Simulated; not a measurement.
# Gradients around a point defect in NaH with Ba replacing Na

Defect: Ba replacing Na, cell charge +1, 54 atoms; a supercell of NaH (rock salt type, Fm-3m) built from a computed structure from the Materials Project (it need not be an observed phase), with the ions relaxed around the defect (PBE).

Space group Fm-3m (No. 225); a = 14.3185 Å.

```
site  Wyckoff  site symmetry       x       y       z
  Ba       4a           m-3m  0.0000  0.0000  0.0000
 Na2      48h           m.m2  0.1728  0.1728  0.0000
 Na5      32f            .3m  0.3347  0.1653  0.1653
Na15      24e           4m.m  0.5000  0.5000  0.3355
 H28      32f            .3m  0.1644  0.1644  0.1644
 H30      24e           4m.m  0.5000  0.5000  0.1770
 H32      48i           m.m2  0.5000  0.3337  0.3337
 H41       4b           m-3m  0.5000  0.5000  0.5000
```

One atom of each set is listed; the run and its k-mesh use a cell of 54 atoms with edges of 10.12, 10.12, 10.12 Å.

All values are calculated (DFT, PBE, plane waves and PAW, scalar-relativistic, 420 eV cutoff, Γ-centred 3×3×3 k-points, Fermi–Dirac smearing 0.01 eV, cell charge +1), not measured.

Conventions: |V_zz| ≥ |V_yy| ≥ |V_xx|, η = (V_xx − V_yy)/V_zz, C_Q = eQV_zz/h.

Moments used: Q(137Ba) = 236.0 mb; Q(2H) = 2.858 mb; Q(23Na) = 104.0 mb.

**Question.** List the sites by distance from the defect with their parameters.

**Answer.** The run is not spin-polarised.

```
site  atoms alike  distance (Å)  V_zz (10²¹ V/m²)     η  C_Q (MHz)
  Ba            1          0.00              0.00     –          0
 H30            6          2.53              0.16  0.00      0.011
 Na2           12          3.50              0.49  0.11       1.23
 H28            8          4.08            -0.022  0.00     -0.002
Na15            6          4.80             -0.23  0.00     -0.572
 H32           12          5.34             0.020  0.10      0.001
 Na5            8          5.85             0.008  0.00      0.020
 H41            1          7.16              0.00     –          0
```

In the pure host every site is cubic and has no gradient, so all of these come from the defect and its images; values under about 0.05 can also be noise of the relaxation.

The impurity has 6 H at 2.53 Å.

The defect repeats with the cell of 54 atoms, so it feels its images. H32, Na5 and H41 lie about as near to a second image as to the first, so V_zz and η there (zeros too) aren't those beside a lone defect. The relaxation keeps the site symmetry m-3m of the start, so the impurity can't leave its site; a start off the site could end lower. A uniform background compensates the cell's charge. Without spin–orbit coupling (the program notes it for Ba) the gradients can shift by some per cent, and by up to a factor of two, as the program warns.

The relaxation (4 steps) took 2.7 min of wall time (2.7 min of CPU time) and 1.4 GiB at its peak, on 1 thread of Arm Neoverse V2 (aarch64; 32 cores open to the job, memory cap 3.0 GiB, no GPU), a shared host with a load of 0.7 a core.
